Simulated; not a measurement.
Space group Fm-3m (No. 225). a = 4.776 Å, b = 4.776 Å, c = 4.776 Å, α = 90.00°, β = 90.00°, γ = 90.00°
```
atom site symmetry x y z
  Sc    4a m-3m  0.0000  0.0000  0.0000
   H    8c      -43m  0.2500  0.7500  0.7500
```

Equation of state of this ScH₂ structure (not necessarily the ground state), with shape and atoms relaxed at each volume where symmetry leaves them free. It has no gap at any of these volumes. Theory: DFT PBE, scalar-relativistic, plane waves, PAW.

Settings: cutoff 420 eV, Γ-centred mesh 16×16×16 on the computed 3-atom cell, Gaussian smearing of 0.10 eV; no spin polarisation.

```json
{"V (Å³/atom)": "7.987", "E − E(largest V) (meV/atom)": "24.50", "P (GPa)": "15.63"}
{"V (Å³/atom)": "8.259", "E − E(largest V) (meV/atom)": "2.13", "P (GPa)": "10.82"}
{"V (Å³/atom)": "8.532", "E − E(largest V) (meV/atom)": "-12.62", "P (GPa)": "6.67"}
{"V (Å³/atom)": "8.804", "E − E(largest V) (meV/atom)": "-20.82", "P (GPa)": "3.09"}
{"V (Å³/atom)": "9.076", "E − E(largest V) (meV/atom)": "-23.36", "P (GPa)": "-0.01"}
{"V (Å³/atom)": "9.348", "E − E(largest V) (meV/atom)": "-21.00", "P (GPa)": "-2.68"}
{"V (Å³/atom)": "9.621", "E − E(largest V) (meV/atom)": "-14.41", "P (GPa)": "-5.00"}
{"V (Å³/atom)": "9.984", "E − E(largest V) (meV/atom)": "0.00", "P (GPa)": "-7.61"}
```

Task: Fit a third-order Birch–Murnaghan equation to E(V).

Result: V0 = 9.07 Å³/atom, B0 = 96 GPa, B0' = 3.8.

Wall-clock times with 3 atoms in the input, where recorded: PBE cell relaxation, 2 s on 4 threads of Intel Xeon 6975P-C (Granite Rapids); PBE single point (7 runs), 2 to 2.2 s each on one thread (processor not recorded). Each time covers all that its run computed. Some hosts were shared, and the program was a development build.
